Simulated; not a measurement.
A (001) slab of MnAl (P4/mmm (No. 123)), 8 planes, outer planes Al (top) and Mn (bottom), with 8 atoms (Mn4Al4) in a surface cell of A = 7.574 Å², as cut from the bulk:

```yaml
crystal:
  lattice:
    - [2.75209, 0.00000, 0.00000]
    - [0.00000, 2.75209, 0.00000]
    - [0.00000, 0.00000, 27.21031]
  atoms:
    - { symbol: Mn, position: [0.50000, 0.50000, 0.27563] }
    - { symbol: Al, position: [0.00000, 0.00000, 0.33974] }
    - { symbol: Mn, position: [0.50000, 0.50000, 0.40384] }
    - { symbol: Al, position: [0.00000, 0.00000, 0.46795] }
    - { symbol: Mn, position: [0.50000, 0.50000, 0.53205] }
    - { symbol: Al, position: [0.00000, 0.00000, 0.59616] }
    - { symbol: Mn, position: [0.50000, 0.50000, 0.66026] }
    - { symbol: Al, position: [0.00000, 0.00000, 0.72437] }
```

Level of theory: DFT PBE, scalar-relativistic, plane waves, PAW. Cutoff 420 eV; k points 13×13×1 on the computed 8-atom cell (Γ-centred); Gaussian smearing, width 0.10 eV; collinear spin from starting moments 2.56 0 2.56 0 2.56 0 2.56 0 μB. The cell repeats along c with a dipole correction in the vacuum.

Against the same 8 atoms in the bulk, the slab as cut lies 2.057 eV higher and the relaxed slab 2.045 eV higher.

Q: Work out the surface energy before and after relaxation.

A: The slab has two faces, so γ = (E_slab − N·E_bulk)/(2A), the mean of both. As cut: 2.057/(2 × 7.574) = 0.1358 eV/Å², and 1 eV/Å² = 16.02 J/m², so γ = 2.18 J/m². Relaxed: 2.045/(2 × 7.574) = 0.1350 eV/Å² = 2.16 J/m². Relaxation recovers 0.6 % of the cost of cutting.

Q: What is the ideal work of this cut, per area?

A: Griffith's ideal work is 2γ: 4.35 J/m² if the new faces stay rigid, 4.33 J/m² if they relax. One thickness was run, 8 planes, so γ can still shift with it.

Only parallel moments were tried here.

Wall-clock times, where recorded: PBE single point (2 runs, 2 to 8 atoms), 8.6 to 85 s each; PBE cell relaxation (2 atoms), 2.3 min; PBE relaxation (8 atoms), 2.5 min. They ran on one thread (processor not recorded). Launch command of the longest: `dft run input.yaml --threads 1 --pin off --max-ram 3072MiB --backend cpu --events-out ev --progress --plain --runs-dir out`. The times give a sense of scale, and aren't a controlled comparison. The program was a development build.
